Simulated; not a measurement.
## CsBr: energy along a strain

CsBr, Pm-3m, a = 4.286 Å (as given, not relaxed at this level: 0.4 GPa). The program: r2SCAN, PAW, 500 eV, Γ-centred 6×6×6 mesh on 2 atoms, Gaussian smearing 0.05 eV; no spin polarisation. Cell vectors (Å): 4.286 0.000 0.000; 0.000 4.286 0.000; 0.000 0.000 4.286. The cell is strained by x per cent times the pattern (1 0 0 0 0 0) in the order xx yy zz yz xz xy (engineering shears), with fractional coordinates held. y is the free energy over the start, V0 = 39.366 Å³/atom.

```
x (%) y (meV/atom)
-4.00             ?
-3.00          7.02
-2.00          3.80
-1.00          1.48
 0.00          0.00
 1.00         -0.67
 2.00         -0.55
 3.00          0.30
 3.50          0.99
 4.00          1.86
```

Fit y = c1 x + c2 x² + c3 x³ to the other rows, get the stiffness along the pattern, and predict the missing energy.

Least squares on the rows shown. y = −1.065 x + 0.4066 x² − 0.006021 x³. The clamped-ion stiffness p·C·p = 2 × 4.066 eV × 160.2 / 39.366 Å³ = 33 GPa, which is C11 in these axes (second derivative at the start, which stands under stress). At x = -4.00 the fit asked for gives 11.15 meV/atom. The run gave 11.18 meV/atom, so the fit is 0.03 meV/atom too low, a small miss on the scale of the series.

Cost: 10 runs of about 2 core-minutes in all, on Arm Neoverse N1 (shared hosts).